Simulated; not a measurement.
**Two states of NaTiS₂**

```yaml
crystal:
  lattice:
    - [1.72506, 0.99596, 6.82265]
    - [-1.72506, 0.99596, 6.82265]
    - [0.00000, -3.98385, 13.64529]
  atoms:
    - { symbol: Ti, position: [0.00000, 0.00000, 0.00000] }
    - { symbol: Ti, position: [0.00000, 0.00000, 0.50000] }
    - { symbol: Na, position: [0.50000, 0.50000, 0.25000] }
    - { symbol: Na, position: [0.50000, 0.50000, 0.75000] }
    - { symbol: S, position: [0.27400, 0.27400, 0.13700] }
    - { symbol: S, position: [0.27400, 0.27400, 0.63700] }
    - { symbol: S, position: [0.72600, 0.72600, 0.36300] }
    - { symbol: S, position: [0.72600, 0.72600, 0.86300] }
```

Method: r2SCAN, with U = 7.03 eV and J = 0.86 eV on Ti d (all-electron-ortho-atomic projectors); PAW, plane waves to 500 eV, 6×6×3 Γ-centred mesh, cold occupations (width 0.0128 eV), atoms fixed.

State A: Ti1 up, Ti2 up (collinear spin). State B: Ti1 up, Ti2 down (collinear spin).

Problem. Which state is lower, and how do they differ?

Solution. State B is lower by 2.2 meV an atom at zero smearing.

| state | free energy (meV/atom) | largest moment in a small sphere (μB) | net moment (μB/cell) | gap on mesh (eV) | pressure (GPa) | largest force (eV/Å) |
| --- | --- | --- | --- | --- | --- | --- |
| A | 2.2 | 0.79 | 2.00 | 2.48 | 24.4 | 4.28 |
| B | 0.0 | 0.78 | 0.00 | 2.56 | 24.4 | 4.26 |

Origin: a database entry at a rescaled volume. Caveats: forces this large suggest misplaced atoms in the database entry; atoms or cell far from equilibrium; an odd or shifted mesh can miss the band edges, so this level's true gap may be smaller.

Cost: of two timed runs behind this (inputs of 8 atoms), the shorter took 6.6 min of wall time and the longer 17 min, on one thread (processor not recorded). The program was a development build.
